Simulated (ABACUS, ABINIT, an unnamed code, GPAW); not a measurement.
**TaCuN2: programs and potentials compared**

```
CELL_PARAMETERS angstrom
1.56800 0.90529 5.81267
-1.56800 0.90529 5.81267
0.00000 -1.81057 5.81267
ATOMIC_POSITIONS crystal
Ta 0.48658 0.52746 0.48767
Cu 0.99817 0.00461 0.00294
N 0.88661 0.88414 0.87167
N 0.13081 0.10698 0.12200
```

Atoms were shifted at random by some hundredths of an Å from the given cell, which wasn't relaxed again for these runs.

Alike in all runs: task single point; functional PBEsol; k mesh 10 × 10 × 10; occupations fermi-dirac, width 0.05 eV; no spin polarisation; no spin-orbit coupling. Pressure is positive in compression and, in plane waves, holds the error of the finite cutoff.

| program and potentials | plane-wave cutoff (eV) | notes | band gap (eV) | pressure (GPa) | largest force (eV/Å) |
| --- | --- | --- | --- | --- | --- |
| ABINIT, PseudoDojo NC SR PBEsol v0.4.1 standard | 1252 | 10.5 valence electrons an atom on average | 1.14 | 19.24 | 6.954 |
| ABACUS, PseudoDojo NC SR 0.4.1 PBEsol standard, plane waves | 1252 | 10.5 valence electrons an atom on average | ? | ? | ? |
| unnamed code, all-electron LAPW, scalar-relativistic | - | - | 1.12 | 19.92 | 7.018 |
| GPAW, PAW data sets generated for this functional | 800 | 8.5 valence electrons an atom on average; this data set often lies off other programs | 1.14 | 20.43 | 7.031 |

Task: Estimate from the other rows what the run with ABACUS, PseudoDojo NC SR 0.4.1 PBEsol standard, plane waves gave.

Result: Band gap 1.14 eV; pressure 19.21 GPa; largest force 6.954 eV/Å. The other rows, which needn't bracket it: band gap 1.12 to 1.14; pressure 19.24 to 20.43; largest force 6.954 to 7.031.

Wall-clock times with 4 atoms in the input: PBEsol single point in the unnamed code, 12 min on 2 threads. The times give a sense of scale. The hosts were shared with other jobs. The unnamed code was a development build.
